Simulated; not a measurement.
## Equation of state of BeNi

```cif
data_structure
_symmetry_space_group_name_H-M 'Pm-3m'
_symmetry_Int_Tables_number 221
_cell_length_a 2.5870
_cell_length_b 2.5870
_cell_length_c 2.5870
_cell_angle_alpha 90.000
_cell_angle_beta 90.000
_cell_angle_gamma 90.000
_cell_volume 17.31
loop_
_atom_site_label
_atom_site_type_symbol
_atom_site_symmetry_multiplicity
_atom_site_Wyckoff_symbol
_atom_site_fract_x
_atom_site_fract_y
_atom_site_fract_z
_atom_site_occupancy
Be1 Be 1 a 0.00000 0.00000 0.00000 1
Ni1 Ni 1 b 0.50000 0.50000 0.50000 1
```

The runs use the primitive cell with vectors (2.587, 0.000, 0.000), (0.000, 2.587, 0.000), (0.000, 0.000, 2.587) Å, to which the k mesh refers.

The cell is the one relaxed in the Materials Project (mp-1033), not relaxed further here; entries there can be hypothetical.

Spin polarisation is left out, and whether a magnetic state lies lower isn't shown here.

Methods: DFT, PBEsol, all-electron LAPW, scalar-relativistic; DFT, PBEsol, PAW with the program's default frozen-core files, scalar-relativistic.

For LAPW: a Γ-centred 14×14×14 k mesh, Fermi–Dirac smearing of 0.03 eV, basis error target 0.5 meV/atom, no spin polarisation. PAW takes a cutoff of 420 eV at this cell (files made with PBE, cores remade for this functional). The runs share mesh, smearing and spin set-up. Plane-wave (PAW) pressures include the program's estimate of the Pulay term.

The cell above is scaled evenly, with fractional coordinates and shape held.

```json
{"V/V(cell)": "0.9500", "V (Å³/atom)": "8.224", "P, LAPW (GPa)": "10.07", "P, PAW (GPa)": "10.21", "free energy over the lowest listed, PAW (meV/atom)": "11.9"}
{"V/V(cell)": "0.9750", "V (Å³/atom)": "8.440", "P, LAPW (GPa)": "4.17", "P, PAW (GPa)": "4.29", "free energy over the lowest listed, PAW (meV/atom)": "2.2"}
{"V/V(cell)": "1.0000", "V (Å³/atom)": "8.657", "P, LAPW (GPa)": "-1.00", "P, PAW (GPa)": "-0.89", "free energy over the lowest listed, PAW (meV/atom)": "0.0"}
{"V/V(cell)": "1.0250", "V (Å³/atom)": "8.873", "P, LAPW (GPa)": "-5.54", "P, PAW (GPa)": "-5.45", "free energy over the lowest listed, PAW (meV/atom)": "4.4"}
{"V/V(cell)": "1.0500", "V (Å³/atom)": "9.090", "P, LAPW (GPa)": "-9.53", "P, PAW (GPa)": "-9.45", "free energy over the lowest listed, PAW (meV/atom)": "14.5"}
```

Question: What do Birch–Murnaghan fits to the pressures give?

Answer: LAPW: V0 = 8.61 Å³/atom, B0 = 198 GPa, B0′ = 4.2; PAW: V0 = 8.62 Å³/atom, B0 = 198 GPa, B0′ = 4.2.

PAW's V0 lies 0.05 % from the all-electron value and its B0 0.1 %. Symmetry fixes shape and coordinates here, so this is the relaxed modulus.

Timing: 10 timed runs behind this (inputs of 2 atoms) needed 2.6 to 16 s of wall time each (median 12 s), on one thread of Arm Neoverse V2. Launch command: `dft run input.yaml --threads 1 --pin off --max-ram 2048MiB --backend cpu --events-out ev --progress --plain --runs-dir out`. The hosts were shared, and the program was a development build.
